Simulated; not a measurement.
Runs of the program on MnRh. It takes space group Pm-3m (No. 221, cubic). The conventional cell has a = 3.044 Å, b = 3.044 Å, c = 3.044 Å, α = 90.00°, β = 90.00°, γ = 90.00°. Rh (site symmetry m-3m) has 8 Mn at 2.64 Å as nearest neighbours. Around Mn (site symmetry m-3m) lie 8 Rh at 2.64 Å.

```tsv
potentials or basis	cutoff (eV)	basis error allowed	pressure (GPa)	moment (μB)
all-electron LAPW, non-relativistic	277	0.001 eV/atom	(a)	4.10
all-electron PAW datasets made for the crystal	280	-	-10.2	4.08
all-electron LAPW, inner shells corrected to Dirac's equation	277	0.001 eV/atom	-10.2	4.08
all-electron LAPW, scalar-relativistic	277	0.001 eV/atom	-10.2	4.08
```

Alike in all rows: task band structure; level PBEsol; spin collinear, ferromagnetic start; cell as given; k mesh 9 × 9 × 9; smearing fermi-dirac 0.05 eV.

Problem. Fill in the values left out.

Solution. (a) -4.2.

Caveats: relativity is left out, which matters for the heavier elements (some runs).

The runs don't all hold the same shells in valence.

Time and hardware: 4 timed runs behind this (PBEsol band structure; inputs of 2 atoms) took 13 to 16 s of wall time each, on 2 threads of Arm Neoverse V2. The hosts were shared with other jobs. The program was a development build.
